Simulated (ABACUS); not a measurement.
# ScS (Fm-3m) in ABACUS: a series of runs

The runs below take ScS through single point, with PBE.

All numbers are computed with ABACUS 3.10.1; they aren't measurements. Logs are shortened: lines on timing, memory, paths and dates and some standing lists are left out, and cuts for length are marked.

### Step 1. Starting point

It takes space group Fm-3m (No. 225, cubic). Conventional cell: a = 5.166 Å, b = 5.166 Å, c = 5.166 Å, α = 90.00°, β = 90.00°, γ = 90.00°. Sc (site symmetry m-3m) is surrounded by 6 S at 2.58 Å. S (site symmetry m-3m) is surrounded by 6 Sc at 2.58 Å.

### Step 2. Single point, PBE

INPUT

```
INPUT_PARAMETERS
suffix              ScS
calculation         scf
basis_type          lcao
pseudo_dir          ./
orbital_dir         ./
symmetry            1
dft_functional      pbe
ecutwfc             100
pseudo_rcut         10
nspin               1
nbands              13
ks_solver           genelpa
smearing_method     fd
smearing_sigma      0.00367493
scf_thr             1e-07
scf_nmax            100
mixing_type         broyden
mixing_beta         0.7
cal_force           1
cal_stress          1
out_mul             1
out_chg             1
out_pot             2
out_elf             1
```

STRU

```
ATOMIC_SPECIES
Sc 44.9559 Sc.upf
S 32.0600 S.upf

NUMERICAL_ORBITAL
Sc_confined-atom_8au_3s2p2d1f.orb
S_confined-atom_7au_2s2p1d.orb

LATTICE_CONSTANT
1.8897261246

LATTICE_VECTORS
0.0000000000 2.5830000000 2.5830000000
2.5830000000 0.0000000000 2.5830000000
2.5830000000 2.5830000000 0.0000000000

ATOMIC_POSITIONS
Direct

Sc
0.0
1
0.5000000000 0.5000000000 0.5000000000 1 1 1

S
0.0
1
0.0000000000 0.0000000000 0.0000000000 1 1 1
```

KPT

```
K_POINTS
0
Gamma
9 9 9 0 0 0
```

Potentials or basis: PseudoDojo NC SR 0.4.1 PBE standard, DZP LCAO (the cutoffs set its grid).

The run is started by

```
> OMP_NUM_THREADS=1 mpirun -np 4 abacus > log
```

running log:

```text
ABACUS v3.10.1

               Atomic-orbital Based Ab-initio Computation at UStc

 ------------------------------------------------------------------------------------

 READING GENERAL INFORMATION
                           global_out_dir = OUT.ScS/
                           global_in_card = INPUT
                               pseudo_dir = ./
                              orbital_dir = ./
                                    DSIZE = 4
                                    GSIZE = 1

 READING UNITCELL INFORMATION
                                    ntype = 2
                  lattice constant (Bohr) = 1.88973
              lattice constant (Angstrom) = 1

 READING ATOM TYPE 1
                               atom label = Sc
                      L=0, number of zeta = 3
                      L=1, number of zeta = 2
                      L=2, number of zeta = 2
                      L=3, number of zeta = 1
             number of atom for this type = 1

 READING ATOM TYPE 2
                               atom label = S
                      L=0, number of zeta = 2
                      L=1, number of zeta = 2
                      L=2, number of zeta = 1
             number of atom for this type = 1

                        TOTAL ATOM NUMBER = 2
DIRECT COORDINATES
    atom                   x                   y                   z     mag                  vx                  vy                  vz
taud_Sc1            0.5000000000        0.5000000000        0.5000000000  0.0000        0.0000000000        0.0000000000        0.0000000000
taud_S1            0.0000000000        0.0000000000        0.0000000000  0.0000        0.0000000000        0.0000000000        0.0000000000

                          Volume (Bohr^3) = 232.595
                             Volume (A^3) = 34.4669

 Lattice vectors: (Cartesian coordinate: in unit of a_0)
                   +0              +2.583              +2.583
               +2.583                  +0              +2.583
               +2.583              +2.583                  +0
 Reciprocal vectors: (Cartesian coordinate: in unit of 2 pi/a_0)
            -0.193573           +0.193573           +0.193573
            +0.193573           -0.193573           +0.193573
            +0.193573           +0.193573           -0.193573
 The esolver type has been set to : ksdft_lcao

                PAO radial cut off (Bohr) = 10

 Read in pseudopotential file is Sc.upf
                     pseudopotential type = NC
          exchange-correlation functional = PBE
                 nonlocal core correction = 1
                        valence electrons = 11
                                     lmax = 2
[... 204 lines left out ...]

 SETUP EXTENDED REAL SPACE GRID FOR GRID INTEGRATION
                          real space grid = [ 45, 45, 45 ]
                 big cell numbers in grid = [ 15, 15, 15 ]
             meshcell numbers in big cell = [ 3, 3, 3 ]
                        extended fft grid = [ 22, 22, 22 ]
                dimension of extened grid = [ 60, 60, 60 ]
                            UnitCellTotal = 125
              Atom number in sub-FFT-grid = 2
    Local orbitals number in sub-FFT-grid = 39
                                ParaV.nnr = 30166
                                 init_chg = atomic

 LCAO ALGORITHM --------------- ION=   1  ELEC=   1--------------------------------

 Density error is 0.0524239725085
----------------------------------------------------------
     Energy           Rydberg                 eV
----------------------------------------------------------
 E_KohnSham     -119.1173603644      -1620.6748316755
 E_Harris       -119.8452498558      -1630.5782762730
 E_Fermi        0.9319219913         12.6794491731
----------------------------------------------------------
[... 69 lines left out ...]
 Density error is 2.73760904906e-08
----------------------------------------------------------
     Energy           Rydberg                 eV
----------------------------------------------------------
 E_KohnSham     -119.1336589704      -1620.8965855868
 E_KS(sigma->0) -119.1333501826      -1620.8923843128
 E_Harris       -119.1336588253      -1620.8965836117
 E_band         -9.0997772949        -123.8088217421
 E_one_elec     -29.4743707019       -401.0193865102
 E_Hartree      21.6104128861        294.0247513832
 E_xc           -22.7995773590       -310.2041640741
 E_Ewald        -88.4695062199       -1203.6893838377
 E_entropy(-TS) -0.0006175757        -0.0084025481
 E_descf        0.0000000000         0.0000000000
 E_exx          0.0000000000         0.0000000000
 E_Fermi        0.9194297352         12.5094833099
----------------------------------------------------------

 charge density convergence is achieved
 final etot is -1620.8965856 eV
 EFERMI = 12.50948331 eV
The vacuum level is 6.839258318 eV

 STATE ENERGY(eV) AND OCCUPATIONS    NSPIN == 1
 1/35 kpoint (Cartesian) = 0.0000 0.0000 0.0000 (965 pws)
       1       -37.8138     0.00274348
       2       -16.4217     0.00274348
       3       -16.4217     0.00274348
       4       -16.4217     0.00274348
       5       -3.11009     0.00274348
       6        9.49571     0.00274348
       7        9.49571     0.00274348
       8        9.49571     0.00274348
       9        12.1817     0.00273959
      10        12.1817     0.00273959
      11        12.1817     0.00273959
      12        12.6874    7.60386e-05
      13        12.6874    7.60386e-05
[... 61 lines left out ...]
 6/35 kpoint (Cartesian) = 0.0000 0.0000 0.043016 (976 pws)
       1       -37.8110      0.0164609
       2       -16.4442      0.0164609
       3       -16.4290      0.0164609
       4       -16.4290      0.0164609
       5       -2.93201      0.0164609
       6        8.31071      0.0164609
       7        9.16173      0.0164609
       8        9.16173      0.0164609
       9        11.8943      0.0164608
      10        12.7808    7.21071e-05
      11        12.8159    3.57772e-05
      12        12.8159    3.57772e-05
      13        13.5624    1.17758e-11

[... levels at 29 further k points ...]

 correction force for each atom along direction 1 is 9.00915e-14
 correction force for each atom along direction 2 is 4.90407e-14
 correction force for each atom along direction 3 is 6.45735e-14
------------------------------------------------------------------------------------------
 TOTAL-FORCE (eV/Angstrom)
------------------------------------------------------------------------------------------
                       Sc1         0.0000000000         0.0000000000         0.0000000000
                        S1         0.0000000000         0.0000000000         0.0000000000
------------------------------------------------------------------------------------------

----------------------------------------------------------------
 TOTAL-STRESS (KBAR)
----------------------------------------------------------------
        37.2132595756         0.0000000000         0.0000000000
         0.0000000000        37.2132595756         0.0000000000
         0.0000000000         0.0000000000        37.2132595756
----------------------------------------------------------------
 TOTAL-PRESSURE: 37.213260 KBAR

 --------------------------------------------
 !FINAL_ETOT_IS -1620.8965855868468680 eV
 --------------------------------------------
```

stdout:

```text
ABACUS v3.10.1

               Atomic-orbital Based Ab-initio Computation at UStc

%%%%%%%%%%%%%%%%%%%%%%%%%%%%%%%%%%%%%%%%%%%%%%%%%%%%%%%%%%%%%%%%%%%%%%%%%%%%%%%%%%%%%%%%%%%%%%%%%%%%%%%%%
 Warning: the number of valence electrons in pseudopotential > 3 for Sc: [Ar] 3d1 4s2
[... 34 lines left out ...]
 TOTAL-STRESS (KBAR)
----------------------------------------------------------------
        37.2132595756         0.0000000000         0.0000000000
         0.0000000000        37.2132595756         0.0000000000
         0.0000000000         0.0000000000        37.2132595756
----------------------------------------------------------------
 TOTAL-PRESSURE: 37.213260 KBAR
```

mulliken.txt:

```text
 0
CALCULATE THE MULLIkEN ANALYSIS FOR EACH ATOM
 Total charge:	17
Decomposed Mulliken populations
[... 55 lines left out ...]
px                                     1             -0.0028
py                                     1             -0.0083
SUM OVER M                                           -0.0442
SUM OVER M+Zeta                                       4.1752

dz^2                                   0              0.0152
dxz                                    0              0.0355
dyz                                    0              0.0422
dx^2-y^2                               0              0.0102
dxy                                    0              0.1191
SUM OVER M                                            0.2221
SUM OVER M+Zeta                                       0.2221

SUM OVER M+Zeta+L                                     6.2768

Total Charge on atom:                  S              6.2768
```

Run time: 6.5 s. Hardware: 4 MPI ranks of AMD EPYC 7B13 (Zen 3), shared host; peak memory 0.44 GiB.

Results:

- Free energy: -1620.8966 eV
- Pressure: 3.7 GPa
- Band gap on the k mesh: none (metal or under the smearing width)
- Mulliken charges: Sc +0.28; S -0.28 e

Caveat: the atomic orbitals were generated for these runs and aren't a published set; Mulliken charges move with the basis; the basis of atomic orbitals isn't converged, which shifts pressures, moduli and gaps.

### Step 3. Single point, PBE (atoms moved at random, drawn with an rms of 0.05 Å)

INPUT is that of step 2.

Edit STRU of step 2 so:

```diff
@@ -22,3 +22,3 @@
 1
-0.5000000000 0.5000000000 0.5000000000 1 1 1
+0.4977800000 0.5023310000 0.5150290000 1 1 1
 
@@ -27,2 +27,2 @@
 1
-0.0000000000 0.0000000000 0.0000000000 1 1 1
+-0.0024140000 0.0067770000 -0.0065100000 1 1 1
```

KPT is that of step 2.

Potentials or basis: PseudoDojo NC SR 0.4.1 PBE standard, DZP LCAO (the cutoffs set its grid).

The run is started by

```
> OMP_NUM_THREADS=1 mpirun -np 4 abacus > log
```

Run time: 13 s. Hardware: 4 MPI ranks of AMD EPYC 7B13 (Zen 3), shared host; peak memory 0.52 GiB.

The run converged. Its results:

- Free energy: -1620.8772 eV
- Pressure: 4.0 GPa
- Largest force: 0.539 eV/Å
- Band gap on the k mesh: none (metal or under the smearing width)
- Mulliken charges: Sc +0.28; S -0.28 e

Forces in eV/Å, atoms in the order of the input:
```
Sc  -0.329 -0.420  0.081
S    0.329  0.420 -0.081
```

Stress tensor (GPa, compression positive):
```
 4.06 -0.08  0.02
-0.08  4.30  0.02
 0.02  0.02  3.68
```

Levels at points of the mesh, in eV from the Fermi level:
| k point | band 6 | band 7 | band 8 | band 9 | band 10 | band 11 |
| --- | --- | --- | --- | --- | --- | --- |
| (0.00, 0.00, 0.00) | -3.04 | -3.04 | -3.03 | -0.32 | -0.29 | -0.27 |

Caveat: the atomic orbitals were generated for these runs and aren't a published set; Mulliken charges move with the basis; the basis of atomic orbitals isn't converged, which shifts pressures, moduli and gaps.

### Step 4. Single point, PBE

Edit INPUT of step 3 so:

```diff
@@ -22,4 +22 @@
 out_mul             1
-out_chg             1
-out_pot             2
-out_elf             1
```

STRU

```
ATOMIC_SPECIES
Sc 44.9559 Sc.upf
S 32.0600 S.upf

NUMERICAL_ORBITAL
Sc_confined-atom_8au_4s3p3d1f.orb
S_confined-atom_7au_3s3p2d1f.orb

LATTICE_CONSTANT
1.8897261246

LATTICE_VECTORS
0.0000000000 2.5830000000 2.5830000000
2.5830000000 0.0000000000 2.5830000000
2.5830000000 2.5830000000 0.0000000000

ATOMIC_POSITIONS
Direct

Sc
0.0
1
0.5000000000 0.5000000000 0.5000000000 1 1 1

S
0.0
1
0.0000000000 0.0000000000 0.0000000000 1 1 1
```

KPT is that of step 3.

Potentials or basis: PseudoDojo NC SR 0.4.1 PBE standard, TZDP LCAO (the cutoffs set its grid).

The run is started by

```
> OMP_NUM_THREADS=1 mpirun -np 4 abacus > log
```

Run time: 11 s. Hardware: 4 MPI ranks of AMD EPYC 7B13 (Zen 3), shared host; peak memory 0.56 GiB.

The run converged. Its results:

```yaml
Free_energy: -1620.9455 eV
Pressure: 3.4 GPa
Band_gap_on_the_k_mesh: none (metal or under the smearing width)
Mulliken_charges: Sc +0.06; S -0.06 e
```

Levels at points of the mesh, in eV from the Fermi level:
| k point | band 5 | band 6 | band 7 | band 8 | band 9 | band 10 | band 11 | band 12 | band 13 |
| --- | --- | --- | --- | --- | --- | --- | --- | --- | --- |
| (0.00, 0.00, 0.00) | -15.61 | -3.00 | -3.00 | -3.00 | -0.31 | -0.31 | -0.31 | 0.19 | 0.19 |

Caveat: the atomic orbitals were generated for these runs and aren't a published set; Mulliken charges move with the basis; the basis of atomic orbitals isn't converged, which shifts pressures, moduli and gaps.

### Step 5. Overview

| potentials or basis | cell | gap on the mesh (eV) | pressure (GPa) |
| --- | --- | --- | --- |
| PseudoDojo NC SR 0.4.1 PBE standard, DZP LCAO (the cutoffs set its grid) | as given | none | 3.7 |
| PseudoDojo NC SR 0.4.1 PBE standard, DZP LCAO (the cutoffs set its grid) | atoms moved at random, drawn with an rms of 0.05 Å | none | 4.0 |
| PseudoDojo NC SR 0.4.1 PBE standard, TZDP LCAO (the cutoffs set its grid) | as given | none | 3.4 |

Alike in all rows: task single point; level PBE; no spin polarisation; k mesh 9 × 9 × 9; cutoff (eV) 1361; smearing fermi-dirac 0.05 eV.

Caveats: the atomic orbitals were generated for these runs and aren't a published set; the basis of atomic orbitals isn't converged, which shifts pressures, moduli and gaps.

Absolute energies hang on the potentials; compare differences alone.
